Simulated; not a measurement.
# PbClF: properties at the relaxed cell

This session takes PbClF and sets out to compare with the cell as listed and compute the optical spectrum.

Computed with an electronic-structure code (DFT PBE+D3(BJ), scalar-relativistic, plane waves, PAW, unless a step's input says otherwise).

2 further runs of the same task are left out: 1 that didn't finish, 1 set aside as unsound or not needed.

## Step 1: The system as given

The structure is tetragonal, space group P4/nmm (No. 129). The conventional cell has a = 4.113 Å, b = 4.113 Å, c = 7.248 Å, α = 90.00°, β = 90.00°, γ = 90.00°. Pb (site symmetry 4mm) has 4 F at 2.55 Å and 5 Cl at 3.10 to 3.17 Å as nearest neighbours. Around Cl (site symmetry 4mm) lie 5 Pb at 3.10 to 3.17 Å. F (site symmetry -4m2) has 4 Pb at 2.55 Å as nearest neighbours.

As a file:

```
Pb Cl F
1.0
     4.11279    0.00000    0.00000
     0.00000    4.11279    0.00000
     0.00000    0.00000    7.24764
Pb Cl F
2 2 2
Direct
  0.00000 0.50000 0.20796
  0.50000 0.00000 0.79204
  0.00000 0.50000 0.64577
  0.50000 0.00000 0.35423
  0.00000 0.00000 0.00000
  0.50000 0.50000 0.00000
```

This cell was relaxed beforehand with the same method: volume 20.43 Å³/atom, gap on the mesh 3.52 eV.

## Step 2: Back to the database's cell

File input.yaml:

```yaml
crystal:
  lattice:
    - [4.106, 0.0, 0.0]
    - [0.0, 4.106, 0.0]
    - [0.0, 0.0, 7.23]
  atoms:
    - { symbol: Pb, position: [0.0, 0.5, 0.2] }
    - { symbol: Pb, position: [0.5, 0.0, 0.8] }
    - { symbol: Cl, position: [0.0, 0.5, 0.65] }
    - { symbol: Cl, position: [0.5, 0.0, 0.35] }
    - { symbol: F, position: [0.0, 0.0, 0.0] }
    - { symbol: F, position: [0.5, 0.5, 0.0] }
basis:
  ecutwfc: 420
kpoints:
  mp_grid: { grid: [6, 6, 4] }
hamiltonian:
  xc: pbe
  dispersion: d3bj
scf:
  occupations: { method: gaussian, width: 0.02 }
output:
  forces: true
  stress: true
  eigenvalues: true
  populations: true
```

Command:

```
$ dft run input.yaml --threads 1 --pin off --max-ram 2560MiB --backend cpu --events-out ev --progress --plain --runs-dir out
```

Log, cut to the lines that bear on the results:

```text
Warning: RAYON_NUM_THREADS=1 ignored (pool sized by the plan → 1); use --threads N
[...]
Pseudopotentials: kind: paw
Pseudopotential: Pb, paw, valence charge 14, recommended cutoff 420 eV (normal), Pb.paw
Pseudopotential: Cl, paw, valence charge 7, recommended cutoff 420 eV (normal), Cl.paw
Pseudopotential: F, paw, valence charge 7, recommended cutoff 420 eV (normal), F.paw
Functional definition: PBE
[...]
Crystal: 6 atoms, lattice volume = 121.892 Å³
Basis set: ecut = 420 eV, 2385 PW (Γ), exchange–correlation on 60×60×100 points (8 copies of the dense FFT grid, shifted against one another)
Bands: 34, of which v1, the nominal top of the filled ones, is band 28 counted from 1 (27 counted from 0)
Symmetry: 16 space group operations
Space group: P4/nmm (ITA 129), of the structure as read, at distance tolerance 5.0e-5 Å
k-points: 30 of 144
[...]
SCF iter   1: F=—  HF=-27595.041622 eV  |F-HF|=—  |Δ(HF+E_count)|=         —  Δρ=9.16e-4  dr2=6.67e-4  ethr=1.77e-3  ⟨swp⟩=7.6  Hψ=4530  notcnv=0
[...]
SCF iter   6: F=-27595.043956 eV  HF=-27595.043956 eV  |F-HF|=2.13e-8  |Δ(HF+E_count)|=   2.92e-7  Δρ=3.67e-6  dr2=1.31e-8  ethr=1.79e-10  ⟨swp⟩=7.6  Hψ=4141  notcnv=0
[...]
SCF converged after 6 iterations
Free energy (F): -27595.043956 eV
[...]
E sigma→0 (E₀):  -27595.043956 eV
Fermi energy:    7.390697 eV
[...]
--- Forces (eV/Å), atoms counted from 1 ---
  atom   1  Pb     0.00000000     0.00000000     0.53999658
  atom   2  Pb    -0.00000000     0.00000000    -0.53999658
  atom   3  Cl    -0.00000000     0.00000000    -0.03929645
  atom   4  Cl     0.00000000     0.00000000     0.03929645
  atom   5  F      0.00000000     0.00000000    -0.00000000
  atom   6  F     -0.00000000     0.00000000     0.00000000
[...]
--- Stress (GPa, compression-positive) ---
        1.059067      -0.000000      -0.000000
       -0.000000       1.059067      -0.000000
       -0.000000      -0.000000       1.363734
  P = ⅓ Tr σ = 1.1606 GPa (11.606 kbar)
--- Band table (eV; the first three rows and the last of 30) ---
[...]
--- Löwdin populations: 6 sites ---
  site symbol       q [e]
     0     Pb     13.0218
     1     Pb     13.0218
     2     Cl      7.3878
     3     Cl      7.3878
     4      F      7.5154
     5      F      7.5154
  spilling = 0.002680 (of n_electrons = 56.000000)
```

Run time: 9.3 s. Hardware: 1 thread of Arm Neoverse V1, shared host; peak memory 0.4 GiB.

Per atom:

```tsv
atom	Löwdin electrons
Pb1	13.02
Pb2	13.02
Cl3	7.39
Cl4	7.39
F5	7.52
F6	7.52
```

The Löwdin counts miss 0.15 of the 56 electrons, which the atomic orbitals do not span, so they are no charges.

## Step 3: Atoms relaxed in the listed cell

input.yaml: that of step 2 with these lines changed.

```diff
@@ -25,2 +25,5 @@
   eigenvalues: true
-  populations: true
+relax:
+  adjacent_minimum: "off"
+  f_tol: 0.01
+  max_steps: 40
```

Command:

```
$ dft run input.yaml --threads 1 --pin off --max-ram 2560MiB --backend cpu --events-out ev --progress --plain --runs-dir out
```

Log, cut to the lines that bear on the results:

```text
[...]
relax step   5: F+E_penalty+E_count = -27595.07813855 eV  Δ(F+E_penalty+E_count) = -7.625e-9 eV  max|allowed force component| = 1.244e-3 eV/Å  Δτ_max = 0.0000 Å  (2 SCF iters, accepted)
SCF converged after 2 iterations
Free energy (F): -27595.078139 eV
[...]
E sigma→0 (E₀):  -27595.078139 eV
Fermi energy:    7.403392 eV
[...]
--- Forces (eV/Å), atoms counted from 1 ---
  atom   1  Pb     0.00000000     0.00000000     0.00124386
  atom   2  Pb    -0.00000000     0.00000000    -0.00124386
  atom   3  Cl    -0.00000000     0.00000000    -0.00115689
  atom   4  Cl     0.00000000     0.00000000     0.00115689
  atom   5  F      0.00000000     0.00000000    -0.00000000
  atom   6  F     -0.00000000     0.00000000     0.00000000
[...]
--- Stress (GPa, compression-positive) ---
        0.329240      -0.000000      -0.000000
       -0.000000       0.329240      -0.000000
       -0.000000      -0.000000       0.333398
  P = ⅓ Tr σ = 0.3306 GPa (3.306 kbar)
--- Band table (eV; the first three rows and the last of 30) ---
[...]
--- Relaxed structure (5 steps of the walk, 5 accepted, 0 SCFs on fresh bases) ---
  F+E_penalty+E_count = -27595.07813855 eV   max|allowed force component| = 1.244e-3 eV/Å
  atoms:
    - { symbol: Pb, position: [1.609681005891721e-33, 0.5, 0.20832770708865608] }
    - { symbol: Pb, position: [0.5, -9.283332557882135e-36, 0.791672292911344] }
    - { symbol: Cl, position: [2.3249862092990603e-33, 0.5, 0.645573947455428] }
    - { symbol: Cl, position: [0.5, 2.003245446700882e-35, 0.3544260525445721] }
    - { symbol: F, position: [-3.9280711631101805e-33, -1.6612279314104872e-35, 2.8992035963190066e-19] }
    - { symbol: F, position: [0.5, 0.5, 2.8992035963190066e-19] }
```

It took 39 s on 1 thread of Arm Neoverse V1, shared host; peak memory 0.41 GiB.

## Step 4: A run with other settings

input.yaml: that of step 3 with these lines changed.

```diff
@@ -2,5 +2,5 @@
   lattice:
-    - [4.106, 0.0, 0.0]
-    - [0.0, 4.106, 0.0]
-    - [0.0, 0.0, 7.23]
+    - [2.8742, 0.0, 0.0]
+    - [0.0, 2.8742, 0.0]
+    - [0.0, 0.0, 5.061]
   atoms:
@@ -21,6 +21,7 @@
   occupations: { method: gaussian, width: 0.02 }
+  max_iter: 50
 output:
   forces: true
+  eigenvalues: true
   stress: true
-  eigenvalues: true
 relax:
```

Command:

```
$ dft run input.yaml --threads 1 --pin off --max-ram 2560MiB --backend cpu --events-out ev --progress --plain --runs-dir out
```

Log, cut to the lines that bear on the results:

```text
Warning: output.stress: scf.convergence.dr2_threshold = 1e-7 eV (the SCF's general default) is looser than the 6e-10 eV advised for a printed stress (1e-10 eV for each atom of the cell: 6). What an SCF threshold leaves in a stress goes as its square root, and in the free energy as the [...]
Warning: RAYON_NUM_THREADS=1 ignored (pool sized by the plan → 1); use --threads N
[...]
[... 5 set-up lines as earlier in the session ...]
[...]
Crystal: 6 atoms, lattice volume = 41.809 Å³
Basis set: ecut = 420 eV, 821 PW (Γ), exchange–correlation on 40×40×72 points (8 copies of the dense FFT grid, shifted against one another)
Bands: 34, of which v1, the nominal top of the filled ones, is band 28 counted from 1 (27 counted from 0)
[... 1 set-up line as earlier in the session ...]
[...]
  atom   2  Pb     0.00000000     0.00000000    -0.00009713
  atom   3  Cl     0.00000000     0.00000000     0.00005930
  atom   4  Cl     0.00000000     0.00000000    -0.00005930
  atom   5  F      0.00000000     0.00000000     0.00000000
  atom   6  F      0.00000000     0.00000000    -0.00000000
[...]
--- Stress (GPa, compression-positive) ---
      637.538464       0.000000       0.000000
        0.000000     637.538464       0.000000
        0.000000       0.000000     631.763518
  P = ⅓ Tr σ = 635.6135 GPa (6356.135 kbar)
--- Band table (eV; the first three rows and the last of 30) ---
[...]
--- Relaxed structure (11 steps of the walk, 11 accepted, 0 SCFs on fresh bases) ---
  F+E_penalty+E_count = -27532.24341096 eV   max|allowed force component| = 9.713e-5 eV/Å
  atoms:
    - { symbol: Pb, position: [-2.794160950809919e-35, 0.5, 0.24884669644483867] }
    - { symbol: Pb, position: [0.5, 1.1527140866302336e-35, 0.7511533035551613] }
    - { symbol: Cl, position: [-2.892316487723616e-35, 0.5, 0.6555949329702766] }
    - { symbol: Cl, position: [0.5, -2.328944603979374e-35, 0.3444050670297233] }
    - { symbol: F, position: [1.0672778713749362e-34, 2.773916371321468e-35, 5.3556716680769856e-20] }
    - { symbol: F, position: [0.5, 0.5, 5.355671668076981e-20] }
```

Wall time 40 s (1 thread of Arm Neoverse V1, shared host); peak memory 0.33 GiB.

## Step 5: A look at that input

The run converged and reported no error, with warnings (stress scf threshold loose). It gives a pressure of 636 GPa and a force component of 28.2 eV/Å at the first step, far from the sound run.

All distances are much too short, so cores begin to overlap. The shortest distance in the input is 1.76 Å, between atoms 2 (Pb) and 5 (F).

The cure: restore the intended size.

```tsv
run	ending	energy change	pressure (GPa)	gap (eV)	force (eV/Å)	cycles	time
step 3	converged	0	0.3	3.53	0.00	-	39 s
altered	converged	+10.47 eV/atom	635.6	0.00	0.00	-	40 s
```

Changing the structure moves the energy by +10.47 eV/atom, and the pressure goes from 0.3 to 635.6 GPa, the gap on the mesh closes (it was 3.53 eV) and the final volume goes from 121.89 to 41.81 Å³.

## Step 6: Dielectric function, independent particles

File input.yaml:

```yaml
crystal:
  lattice:
    - [4.1127909456, 0.0, 0.0]
    - [0.0, 4.1127909456, 0.0]
    - [0.0, 0.0, 7.2476368401]
  atoms:
    - { symbol: Pb, position: [0.0, 0.5, 0.2079597193] }
    - { symbol: Pb, position: [0.5, 0.0, 0.7920402807] }
    - { symbol: Cl, position: [0.0, 0.5, 0.6457651166] }
    - { symbol: Cl, position: [0.5, 0.0, 0.3542348834] }
    - { symbol: F, position: [0.0, 0.0, 0.0] }
    - { symbol: F, position: [0.5, 0.5, 0.0] }
basis:
  ecutwfc: 420
kpoints:
  mp_grid: { grid: [6, 6, 4] }
hamiltonian:
  xc: pbe
  dispersion: d3bj
scf:
  occupations: { method: gaussian, width: 0.02 }
  n_extra_bands: 24
output:
  forces: false
  stress: false
  eigenvalues: true
  optics: { e_range: [0, 14], sigma: 0.1, nscf_kmesh: { grid: [9, 9, 6] } }
checkpoint:
  read: start.run
  write: ck
  compress: false
  write_wavefunctions: false
  write_every: 100000
```

Command:

```
$ dft run input.yaml --threads 1 --pin off --max-ram 2560MiB --backend cpu --events-out ev --progress --plain --runs-dir out
```

Log:

```text
Warning: checkpoint.read: basis.xc_grid differs: saved 2, current 1 (points along each axis for each point of the dense box; where the key is left out runs that use forces, runs that use the stress, dielectric runs by a finite field, finite-displacement phonons, runs of phonons.displacement_patterns under a GGA or a meta-GGA, phonons by method: dfpt, dielectric runs by the response, runs on support functions, runs on PAW files under a meta-GGA or a hybrid on one, runs at kind: all_electron or under a hybrid on a GGA, runs under a text's formulas of a gradient, and runs on PAW files that evaluate rPW86 or Becke's exchange or LYP's correlation can take a finer level, which can go by the root key accuracy; a number is taken as typed: the saved number, typed, holds this deck to the state's level, where the deck is accepted there); the SCF iterates at this deck's level from the saved density; a trajectory continued from that state goes on on another energy surface; basis.xc_grid: 2, typed and accepted, keeps it on the saved one
Warning: RAYON_NUM_THREADS=1 ignored (pool sized by the plan → 1); use --threads N
scf.n_extra_bands = 24 over 28 filled bands (N_el = 56.0): the run solves 52 bands
Engine: dft, aarch64-unknown-linux-gnu
[... 5 set-up lines as earlier in the session ...]
  parameter kappa = 0.804
  parameter beta = 0.06672455060314922
  exchange = pbe_x(kappa = kappa, mu = beta*pi^2/3)
  correlation = pbe_c(beta = beta)
Crystal: 6 atoms, lattice volume = 122.594 Å³
Basis set: ecut = 420 eV, 2385 PW (Γ)
Bands: 52, of which v1, the nominal top of the filled ones, is band 28 counted from 1 (27 counted from 0)
[... 2 set-up lines as earlier in the session ...]
k-points: 30 of 144
Non-local potential: Pb, projectors of the file, l = 0: 2, l = 1: 2, l = 2: 2, l = 3: 2
Non-local potential: Cl, projectors of the file, l = 0: 2, l = 1: 2, l = 2: 2
Non-local potential: F, projectors of the file, l = 0: 2, l = 1: 2, l = 2: 1
PAW form: soft (Blöchl's): semilocal exchange-correlation on the pseudo side does not see the compensation charge
PAW one-centre angular grid: Pb, 590 points (default); XC on 64 Gauss nodes
PAW one-centre angular grid: Cl, 110 points (default); XC on 64 Gauss nodes
PAW one-centre angular grid: F, 110 points (default); XC on 64 Gauss nodes
Initial density: read from a saved state, or passed on in memory by an earlier SCF of this step, an earlier step, the calling program or the single point that the run made first
Initial wavefunctions: pseudopotential atomic-orbital guess
Functional: x = pbe(κ = 0.804, μ = 0.2195149727645171), c = pbe(β = 0.06672455060314922)
iter 1 solved again at ethr=1.57e-8 eV; its pass at ethr=3.10e-3 eV (dr2=8.81e-6 eV) is discarded
SCF iter   1: F=—  HF=-27595.079013 eV  |F-HF|=—  |Δ(HF+E_count)|=         —  Δρ=3.30e-6  dr2=8.88e-9  ethr=1.57e-8  ⟨swp⟩=8.5  Hψ=14284  notcnv=0  defer=9
preconditioner: auto → Resta (q_TF=auto, 2.394 Å⁻¹)  ε∞=2.4  [insulator: Δε(μ)=3.523 eV  Ē_g=21.288 eV  σ=0.020 eV  W_gap=1.00  n_scr=36 (ndim 8)  ℏωp=25.1 eV  f_vac=0.011  D(μ)=0.00/eV (n_scr^D=0)  ε∞_Penn≈2.4]
SCF iter   2: F=—  HF=-27595.079014 eV  |F-HF|=—  |Δ(HF+E_count)|=   1.46e-6  Δρ=1.92e-6  dr2=3.44e-9  ethr=1.59e-11  ⟨swp⟩=2.4  Hψ=2499  notcnv=0  defer=5
SCF iter   3: F=—  HF=-27595.079014 eV  |F-HF|=—  |Δ(HF+E_count)|=   7.52e-9  Δρ=7.20e-7  dr2=4.21e-10  ethr=6.14e-12  ⟨swp⟩=2.0  Hψ=1866  notcnv=0  defer=5
SCF iter   4: F=—  HF=-27595.079014 eV  |F-HF|=—  |Δ(HF+E_count)|=  1.82e-11  Δρ=2.40e-7  dr2=4.79e-11  ethr=1.00e-12  ⟨swp⟩=2.1  Hψ=2163  notcnv=0  defer=5
SCF iter   5: F=-27595.079014 eV  HF=-27595.079014 eV  |F-HF|=1.09e-11  |Δ(HF+E_count)|=  7.28e-12  Δρ=7.55e-8  dr2=4.10e-12  ethr=1.00e-12  ⟨swp⟩=6.3  Hψ=4801  notcnv=0
SCF 1 converged in 5 iterations: F = -27595.079014 eV  dr2 = 4.10e-12
NSCF: frozen V_eff on 60 k-points
Optics k sum: 0 of 60 k-points
[...]
NSCF: frozen V_eff on 1 k-points
NSCF: frozen V_eff on 1 k-points
NSCF: frozen V_eff on 1 k-points
NSCF: frozen V_eff on 1 k-points
SCF converged after 5 iterations
Free energy (F): -27595.079014 eV
Harris-Foulkes:  -27595.079014 eV  (|F-HF|=1.09e-11)
Internal energy: -27595.079014 eV  (E = F + TS)
E sigma→0 (E₀):  -27595.079014 eV
Fermi energy:    7.324762 eV
--- Per-component energies (eV) ---
  E_band       = -196.933061
  E_kinetic    = 1306.296089
  E_local      = -4099.875184  (includes V_loc(G=0)·N_el)
  E_nonlocal   = 904.121447
  E_hartree    = 1594.287938
  E_xc         = -817.581917
  E_vxc        = -715.543683  (∫ρ·V_xc dr)
  E_paw        = -22522.153665  (= ΣΔE_a)
  E_vpaw       = -780.512046  (= ΣTr[D̂ρ^β])
  E_aug_tail   = 0.004388  (compensation charges beyond the density's cutoff)
  E_ewald      = -3958.834332
  E_disp       = -1.343777  (pairwise vdW)
  E_smearing   = -0.000000  (= −TS)
  E_closure    = 0.000000  (closes the sum)
  Σ components = -27595.079014   (vs F -27595.079014, Δ=0.00e0)
--- Band table (eV; the first three rows and the last of 30) ---
  k-point 0: bands = ["-15.9579", "-15.5380", "-9.4963", "-9.4860", "-9.4552", "-9.4552", "-9.4405", "-9.4120", "-9.4072", "-9.4072", "-9.4007", "-9.3612", "-7.8637", "-7.2937", "-1.0689", "0.4864", "1.8592", "1.8592", "2.9779", "3.3469", "3.3469", "3.7257", "3.7951", "4.1088", "4.1088", "4.6254", "4.6254", "5.3390", "10.0659", "11.0838", "12.0629", "12.0629", "13.0069", "13.0069", "13.0766", "15.3115", "16.1179", "16.5467", "17.2039", "17.2039", "17.7053", "18.7806", "19.4458", "20.6551", "20.7238", "20.8779", "21.2254", "21.2254", "21.4607", "22.9002", "22.9002", "23.8672"]
  k-point 1: bands = ["-15.9578", "-15.5380", "-9.4872", "-9.4863", "-9.4536", "-9.4536", "-9.4473", "-9.4118", "-9.4089", "-9.4089", "-9.4009", "-9.3609", "-7.8753", "-7.2886", "-0.9207", "0.2306", "1.8793", "1.8793", "2.9775", "3.3443", "3.3443", "3.4617", "3.9871", "3.9871", "4.2936", "4.7306", "4.7306", "5.4595", "9.5376", "10.9094", "12.1924", "12.1924", "12.8649", "12.8649", "13.1688", "15.0911", "16.5167", "17.1996", "17.1996", "17.3788", "17.7290", "19.0281", "19.3242", "19.9625", "21.1506", "21.1506", "21.1797", "21.4392", "21.6821", "22.4741", "22.4741", "23.0631"]
  k-point 2: bands = ["-15.9576", "-15.5380", "-9.4866", "-9.4699", "-9.4622", "-9.4518", "-9.4518", "-9.4115", "-9.4107", "-9.4107", "-9.4011", "-9.3606", "-7.8867", "-7.2838", "-0.6789", "-0.1074", "1.9002", "1.9002", "2.9776", "3.3409", "3.3409", "3.3666", "3.8921", "3.8921", "4.6539", "4.8091", "4.8091", "5.5631", "9.0864", "10.6766", "12.4702", "12.4702", "12.5743", "12.5743", "13.2795", "14.8640", "16.9096", "17.1960", "17.1960", "17.7546", "18.8530", "19.0579", "19.2144", "19.9822", "20.3144", "21.0804", "21.0804", "21.9052", "21.9494", "22.1776", "22.2537", "22.2537"]
  k-point 29: bands = ["-15.7320", "-15.7320", "-9.5290", "-9.5290", "-9.4232", "-9.4232", "-9.4165", "-9.4165", "-9.3920", "-9.3920", "-9.3354", "-9.3354", "-7.2232", "-7.2232", "-0.9308", "-0.9308", "1.6539", "1.6539", "3.1701", "3.1701", "3.5710", "3.5710", "3.6390", "3.6390", "3.7980", "3.7980", "4.5861", "4.5861", "10.6722", "10.6722", "11.5941", "11.5941", "12.3064", "12.3064", "15.6261", "15.6261", "17.8049", "17.8049", "19.2963", "19.2963", "19.8596", "19.8596", "20.9213", "20.9213", "21.4174", "21.4174", "22.4191", "22.4191", "22.5597", "22.5597", "22.7098", "22.7098"]
```

Wall time 2.8 min (1 thread of Arm Neoverse V1, shared host); peak memory 1.4 GiB.

start.run is the saved state of the run that this one goes on from.

The spectrum is a sum over interband transitions of independent particles, without local fields or excitons. The solved bands cover transitions up to 12.0 eV in what follows. Bands above them add 0.22 to ε₁ at zero energy, put in as a constant. From optics.tsv, light polarised along x:

```tsv
E (eV)	ε₁	ε₂
0.4	5.19	0.00
0.8	5.24	0.00
1.2	5.33	0.00
1.6	5.46	0.00
2.0	5.64	0.00
2.4	5.90	0.00
2.8	6.27	0.00
3.2	6.80	0.00
3.6	7.68	0.00
4.0	9.57	0.00
4.4	12.57	5.98
4.8	8.22	6.64
5.2	7.24	8.90
5.6	7.31	9.74
6.0	1.17	9.60
6.4	1.26	8.53
6.8	-1.43	8.49
7.2	-2.62	5.55
7.6	-2.31	3.21
8.0	-1.13	1.99
8.4	-0.02	1.56
8.8	0.60	2.40
9.2	0.49	1.97
9.6	0.52	2.58
10.0	0.51	1.73
10.4	1.25	1.65
10.8	1.23	2.88
11.2	1.28	2.62
11.6	0.22	2.92
12.0	0.50	2.15
```

## Step 7: Summary of results

| quantity | value |
| --- | --- |
| listed cell | 5.8 meV/atom above the relaxed cell, 1.2 GPa, gap 3.37 eV |
| listed cell, atoms relaxed | 0.1 meV/atom above the relaxed cell, 0.3 GPa, gap 3.53 eV |
| highest peak of ε₂ (x) | 11.4 at 5.8 eV |
| reflectivity at 2.2 eV (x) | 0.17 |
| ε₁ at zero energy (x) | 5.18 |
| α passes 10⁴ cm⁻¹ (x) | at 4.2 eV |
| step 4, run with an altered structure (against step 3) | converged; not a sound result |

In words: Held at the listed cell, the crystal is under 0.3 GPa and lies 0.1 meV/atom higher. Absorption along x passes 10⁴ cm⁻¹ at 4.2 eV, beside a least direct gap of 3.52 eV on the SCF mesh; the first transitions are weak or forbidden. The energies are Kohn-Sham differences, with no quasiparticle shift and no excitons. With a semilocal gap the spectrum usually lies too low in energy, while excitons would move weight downwards. These runs have no spin-orbit coupling; with Pb it would split and shift bands.
